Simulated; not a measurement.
# YTe (Fm-3m): further runs

One crystal, YTe, is run at these levels: PBEsol; tasks: single point.

Everything below comes from runs of the program. Logs are shortened: lines on timing, memory, paths and dates and some standing lists are left out, and cuts for length are marked.

### Step 1. Starting point

Symmetry: Fm-3m, No. 225, cubic system. Conventional cell: a = 6.080 Å, b = 6.080 Å, c = 6.080 Å, α = 90.00°, β = 90.00°, γ = 90.00°. Te (site symmetry m-3m) has 6 Y at 3.04 Å as nearest neighbours. Around Y (site symmetry m-3m) lie 6 Te at 3.04 Å.

### Step 2. Single point, PBEsol, 26.41 Å³/atom (volume scaled by 0.94)

Contents of input.yaml:

```yaml
crystal:
  lattice:
    - [0.0, 2.9779417705, 2.9779417705]
    - [2.9779417705, 0.0, 2.9779417705]
    - [2.9779417705, 2.9779417705, 0.0]
  atoms:
    - { symbol: Te, position: [0.0, 0.0, 0.0] }
    - { symbol: "Y", position: [0.5, 0.5, 0.5] }
kpoints:
  mp_grid: { grid: [8, 8, 8] }
scf:
  occupations: { method: fermi_dirac, width: 0.05 }
hamiltonian:
  xc: pbesol
  pseudopotentials: { kind: all_electron, lapw: { basis_error: 0.0005 } }
output:
  forces: true
  stress: true
  eigenvalues: true
```

Potentials or basis: all-electron LAPW, scalar-relativistic.

On the command line:

```console
$ dft run input.yaml --threads 1 --pin off --max-ram 3072MiB --backend cpu --events-out ev --progress --plain --runs-dir out
```

The program printed:

```text
Warning: RAYON_NUM_THREADS=1 ignored (pool sized by the plan → 1); use --threads N
LAPW: plane waves up to 7.484 Å⁻¹, error target 5.0e-4 eV per atom; small_component_spin mean_spin; Y in spheres of 1.451 Å, 27 of its electrons in bands, Dirac shells []; Te in spheres of 1.527 Å, 24 of its electrons in bands, Dirac shells [] (how accurate: hamiltonian.pseudopotentials.lapw.basis_error, Limitations)
Engine: dft, x86_64-unknown-linux-gnu
Pseudopotentials: kind: all_electron
Pseudopotential: Te, LAPW, valence charge 24, lapw/all_electron/scalar/gaussian/Te, Koelling and Harmon's equation, gaussian nucleus
Pseudopotential: Y, LAPW, valence charge 27, lapw/all_electron/scalar/gaussian/Y, Koelling and Harmon's equation, gaussian nucleus
Functional definition: PBEsol
  exchange = pbesol_x
  correlation = pbesol_c
Crystal: 2 atoms, lattice volume = 52.818 Å³
Basis set: ecut = 213.41958936335627 eV, 339 PW (Γ), exchange–correlation at level 2
Bands: 31, of which v1, the nominal top of the filled ones, is band 26 counted from 1 (25 counted from 0)
Symmetry: 48 space group operations
Space group: Fm-3m (ITA 225), of the structure as read, at distance tolerance 3.8e-5 Å
k-points: 29 of 512
Non-local potential: Te, projectors of the file, none
Non-local potential: Y, projectors of the file, none
Initial density: superposition of atomic densities (chi_scale 0.1, normalization cell, long waves kept (reshape's long-wave potential 0.00 eV rms))
Initial wavefunctions: plane waves of lowest kinetic energy (no species holds an atomic orbital)
Functional: x = pbesol(κ = 0.804, μ = 0.12345679012345678), c = pbesol(β = 0.046)
iter 1 solved again at ethr=1.77e-4 eV; its pass at ethr=1.00e-1 eV (dr2=9.02e-2 eV) is discarded
SCF iter   1: F=—  HF=-276874.411396 eV  |F-HF|=—  |Δ(HF+E_count)|=         —  Δρ=9.74e-3  dr2=9.02e-2  ethr=1.77e-4  ⟨swp⟩=3.0  Hψ=5836  notcnv=0
preconditioner: auto → Kerker (q_TF=auto, 2.712 Å⁻¹)  [metal: Δε(μ)=0.094 eV  Ē_g=8.481 eV  σ=0.050 eV  W_gap=0.42  n_scr=14 (ndim 8)  ℏωp=15.3 eV  f_vac=0.000  D(μ)=1.93/eV (n_scr^D=14)]
SCF iter   2: F=—  HF=-276874.400365 eV  |F-HF|=—  |Δ(HF+E_count)|=   1.10e-2  Δρ=7.82e-3  dr2=6.58e-2  ethr=1.77e-4  ⟨swp⟩=2.0  Hψ=2723  notcnv=0
SCF iter   3: F=—  HF=-276874.392985 eV  |F-HF|=—  |Δ(HF+E_count)|=   7.38e-3  Δρ=3.08e-3  dr2=1.12e-2  ethr=1.29e-4  ⟨swp⟩=2.0  Hψ=2731  notcnv=0
SCF iter   4: F=—  HF=-276874.391670 eV  |F-HF|=—  |Δ(HF+E_count)|=   1.31e-3  Δρ=1.83e-3  dr2=4.36e-3  ethr=2.20e-5  ⟨swp⟩=2.0  Hψ=2723  notcnv=0
iter 5 solved again at ethr=1.26e-7 eV; its pass at ethr=8.55e-6 eV (dr2=6.45e-5 eV) is discarded
SCF iter   5: F=—  HF=-276874.391410 eV  |F-HF|=—  |Δ(HF+E_count)|=         —  Δρ=3.93e-4  dr2=6.45e-5  ethr=1.26e-7  ⟨swp⟩=2.0  Hψ=4576  notcnv=0
the basis was enlarged: its passes take 169.5 KiB over the memory plan, 1 of 1 planned eigensolver slots
SCF iter   6: F=—  HF=-276874.391334 eV  |F-HF|=—  |Δ(HF+E_count)|=   7.58e-5  Δρ=2.07e-4  dr2=3.40e-5  ethr=1.26e-7  ⟨swp⟩=2.1  Hψ=2726  notcnv=0
SCF iter   7: F=—  HF=-276874.391327 eV  |F-HF|=—  |Δ(HF+E_count)|=   6.64e-6  Δρ=1.06e-4  dr2=6.50e-6  ethr=6.67e-8  ⟨swp⟩=2.0  Hψ=2723  notcnv=0
SCF iter   8: F=-276874.391328 eV  HF=-276874.391328 eV  |F-HF|=1.87e-8  |Δ(HF+E_count)|=   3.87e-7  Δρ=1.17e-5  dr2=6.19e-8  ethr=1.27e-8  ⟨swp⟩=2.0  Hψ=2723  notcnv=0
SCF 1 converged in 8 iterations: F = -276874.391328 eV  dr2 = 6.19e-8
SCF converged after 8 iterations
Free energy (F): -276874.391328 eV
Harris-Foulkes:  -276874.391328 eV  (|F-HF|=1.87e-8)
Internal energy: -276874.376913 eV  (E = F + TS)
E sigma→0 (E₀):  -276874.384120 eV
Entropy (-TS):   -0.014415 eV (-7.207 meV/atom)
Fermi energy:    15.361008 eV
--- Per-component energies (eV) ---
  E_band       = -4011.679874
  E_kinetic    = 290100.227656
  E_xc         = -7646.269004
  E_electrostatic = -559328.335565  (all electrons and nuclei)
  E_smearing   = -0.014415  (= −TS)
  E_closure    = 0.000000  (closes the sum)
  E_atoms      = -276863.213473  (free atoms, spherical and without spin; not in F)
  Σ components = -276874.391328   (vs F -276874.391328, Δ=0.00e0)
  Basis errors (estimates in eV, not in F): energy 1.6e-4 per atom: plane waves 1.5e-4 (7.8e-5 summed), levels above the bands 5.9e-48, relativity 1.0e-8, radial functions 1.5e-5, core shells 7.7e-7; eigenvalues (radial functions only) 8.0e-7; not estimated: angular momenta, meshes, grids; target (lapw.basis_error) 5.0e-4; muffin-tin radii Y 1.451 Å, Te 1.527 Å
--- Forces (eV/Å), atoms counted from 1 ---
  atom   1  Te     0.00000000    -0.00000000     0.00000000
  atom   2  Y     -0.00000000     0.00000000     0.00000000
  max |Σ_I F_I| component: 3.35e-30 eV/Å
--- Stress (GPa, compression-positive) ---
        4.927868      -0.000000      -0.000000
       -0.000000       4.927868      -0.000000
       -0.000000      -0.000000       4.927868
  P = ⅓ Tr σ = 4.9279 GPa (49.279 kbar)
--- Band table (eV; the first three rows and the last of 29) ---
  k-point 0: bands = ["-266.2372", "-266.2372", "-266.2372", "-144.8553", "-131.1062", "-131.1062", "-131.1054", "-131.1054", "-131.1054", "-94.9643", "-94.9643", "-94.9643", "-28.0540", "-22.4562", "-22.4562", "-22.4225", "-22.4225", "-22.4225", "-8.1033", "-8.1033", "-8.1033", "1.8596", "13.2784", "13.2784", "13.2784", "15.0528", "15.0528", "15.0528", "15.7600", "15.7600", "17.3637"]
  k-point 1: bands = ["-266.2372", "-266.2372", "-266.2372", "-144.8553", "-131.1062", "-131.1062", "-131.1054", "-131.1054", "-131.1054", "-94.9643", "-94.9643", "-94.9643", "-28.0525", "-22.4564", "-22.4564", "-22.4224", "-22.4222", "-22.4222", "-8.1338", "-8.1035", "-8.1035", "2.0230", "12.1717", "12.6791", "12.6791", "15.3221", "15.3221", "15.3360", "16.5881", "16.5881", "18.3044"]
  k-point 2: bands = ["-266.2372", "-266.2372", "-266.2372", "-144.8553", "-131.1062", "-131.1062", "-131.1054", "-131.1054", "-131.1054", "-94.9643", "-94.9643", "-94.9643", "-28.0489", "-22.4568", "-22.4568", "-22.4221", "-22.4216", "-22.4216", "-8.2057", "-8.1041", "-8.1041", "2.4543", "10.5366", "11.8369", "11.8369", "15.6260", "15.9301", "15.9301", "18.2363", "18.2363", "19.6533"]
  k-point 28: bands = ["-266.2372", "-266.2372", "-266.2372", "-144.8553", "-131.1062", "-131.1062", "-131.1054", "-131.1054", "-131.1054", "-94.9643", "-94.9643", "-94.9643", "-28.0427", "-22.4563", "-22.4521", "-22.4214", "-22.4214", "-22.4193", "-8.2058", "-8.2058", "-8.1660", "3.0049", "10.6188", "10.6188", "10.6589", "16.2411", "16.2411", "17.0808", "18.1959", "18.3749", "21.9730"]
```

Wall time 7.6 s (1 thread of AMD EPYC 7R13 (Zen 3), shared host); peak memory 0.35 GiB.

What came out:

* Free energy: -276874.3913 eV
* Pressure: 4.9 GPa
* Band gap on the k mesh: none (metal or under the smearing width)

### Step 3. Single point, PBEsol, 26.97 Å³/atom (volume scaled by 0.96)

input.yaml: that of step 2 with these lines changed.

```diff
@@ -2,5 +2,5 @@
   lattice:
-    - [0.0, 2.9779417705, 2.9779417705]
-    - [2.9779417705, 0.0, 2.9779417705]
-    - [2.9779417705, 2.9779417705, 0.0]
+    - [0.0, 2.9989138824, 2.9989138824]
+    - [2.9989138824, 0.0, 2.9989138824]
+    - [2.9989138824, 2.9989138824, 0.0]
   atoms:
```

Potentials or basis: all-electron LAPW, scalar-relativistic.

On the command line:

```console
$ dft run input.yaml --threads 1 --pin off --max-ram 3072MiB --backend cpu --events-out ev --progress --plain --runs-dir out
```

Run time: 6.9 s. Hardware: 1 thread of AMD EPYC 7R13 (Zen 3), shared host; peak memory 0.36 GiB.

Results (log left out):

```
Free energy            : -276874.4195 eV
Pressure               : 3.1 GPa
Band gap on the k mesh : none (metal or under the smearing width)
```

### Step 4. Single point, PBEsol, 27.53 Å³/atom (volume scaled by 0.98)

input.yaml: that of step 3 with these lines changed.

```diff
@@ -2,5 +2,5 @@
   lattice:
-    - [0.0, 2.9989138824, 2.9989138824]
-    - [2.9989138824, 0.0, 2.9989138824]
-    - [2.9989138824, 2.9989138824, 0.0]
+    - [0.0, 3.0195967007, 3.0195967007]
+    - [3.0195967007, 0.0, 3.0195967007]
+    - [3.0195967007, 3.0195967007, 0.0]
   atoms:
```

On the command line:

```console
$ dft run input.yaml --threads 1 --pin off --max-ram 3072MiB --backend cpu --events-out ev --progress --plain --runs-dir out
```

It took 7.3 s on 1 thread of AMD EPYC 7R13 (Zen 3), shared host; peak memory 0.35 GiB.

Results (log left out):

| Quantity | Value |
| --- | --- |
| Free energy | -276874.4356 eV |
| Pressure | 1.5 GPa |
| Band gap on the k mesh | none (metal or under the smearing width) |

### Step 5. Single point, PBEsol, 28.09 Å³/atom

input.yaml: that of step 4 with these lines changed.

```diff
@@ -2,5 +2,5 @@
   lattice:
-    - [0.0, 3.0195967007, 3.0195967007]
-    - [3.0195967007, 0.0, 3.0195967007]
-    - [3.0195967007, 3.0195967007, 0.0]
+    - [0.0, 3.04, 3.04]
+    - [3.04, 0.0, 3.04]
+    - [3.04, 3.04, 0.0]
   atoms:
```

On the command line:

```console
$ dft run input.yaml --threads 1 --pin off --max-ram 3072MiB --backend cpu --events-out ev --progress --plain --runs-dir out
```

It took 7.5 s on 1 thread of AMD EPYC 7R13 (Zen 3), shared host; peak memory 0.35 GiB.

Results (log left out):

```
Free energy            : -276874.4410 eV
Pressure               : 0.1 GPa
Band gap on the k mesh : none (metal or under the smearing width)
```

### Step 6. Single point, PBEsol, 28.66 Å³/atom (volume scaled by 1.02)

input.yaml: that of step 5 with these lines changed.

```diff
@@ -2,5 +2,5 @@
   lattice:
-    - [0.0, 3.04, 3.04]
-    - [3.04, 0.0, 3.04]
-    - [3.04, 3.04, 0.0]
+    - [0.0, 3.0601330371, 3.0601330371]
+    - [3.0601330371, 0.0, 3.0601330371]
+    - [3.0601330371, 3.0601330371, 0.0]
   atoms:
```

Potentials or basis: all-electron LAPW, scalar-relativistic.

On the command line:

```console
$ dft run input.yaml --threads 1 --pin off --max-ram 3072MiB --backend cpu --events-out ev --progress --plain --runs-dir out
```

Run time: 9 s. Hardware: 1 thread of AMD EPYC 7R13 (Zen 3), shared host; peak memory 0.35 GiB.

It converged, with:

```
Free energy            : -276874.4368 eV
Pressure               : -1.2 GPa
Band gap on the k mesh : none (metal or under the smearing width)
```

### Step 7. Single point, PBEsol, 29.22 Å³/atom (volume scaled by 1.04)

input.yaml: that of step 6 with these lines changed.

```diff
@@ -2,5 +2,5 @@
   lattice:
-    - [0.0, 3.0601330371, 3.0601330371]
-    - [3.0601330371, 0.0, 3.0601330371]
-    - [3.0601330371, 3.0601330371, 0.0]
+    - [0.0, 3.0800045876, 3.0800045876]
+    - [3.0800045876, 0.0, 3.0800045876]
+    - [3.0800045876, 3.0800045876, 0.0]
   atoms:
```

On the command line:

```console
$ dft run input.yaml --threads 1 --pin off --max-ram 3072MiB --backend cpu --events-out ev --progress --plain --runs-dir out
```

Run time: 7.4 s. Hardware: 1 thread of AMD EPYC 7R13 (Zen 3), shared host; peak memory 0.33 GiB.

Results (log left out):

```yaml
Free_energy: -276874.4238 eV
Pressure: -2.4 GPa
Band_gap_on_the_k_mesh: none (metal or under the smearing width)
```

### Step 8. Single point, PBEsol, 29.78 Å³/atom (volume scaled by 1.06)

input.yaml: that of step 7 with these lines changed.

```diff
@@ -2,5 +2,5 @@
   lattice:
-    - [0.0, 3.0800045876, 3.0800045876]
-    - [3.0800045876, 0.0, 3.0800045876]
-    - [3.0800045876, 3.0800045876, 0.0]
+    - [0.0, 3.0996229802, 3.0996229802]
+    - [3.0996229802, 0.0, 3.0996229802]
+    - [3.0996229802, 3.0996229802, 0.0]
   atoms:
```

On the command line:

```console
$ dft run input.yaml --threads 1 --pin off --max-ram 3072MiB --backend cpu --events-out ev --progress --plain --runs-dir out
```

It took 9.1 s on 1 thread of AMD EPYC 7R13 (Zen 3), shared host; peak memory 0.35 GiB.

Results (log left out):

```
Free energy            : -276874.4031 eV
Pressure               : -3.5 GPa
Band gap on the k mesh : none (metal or under the smearing width)
```
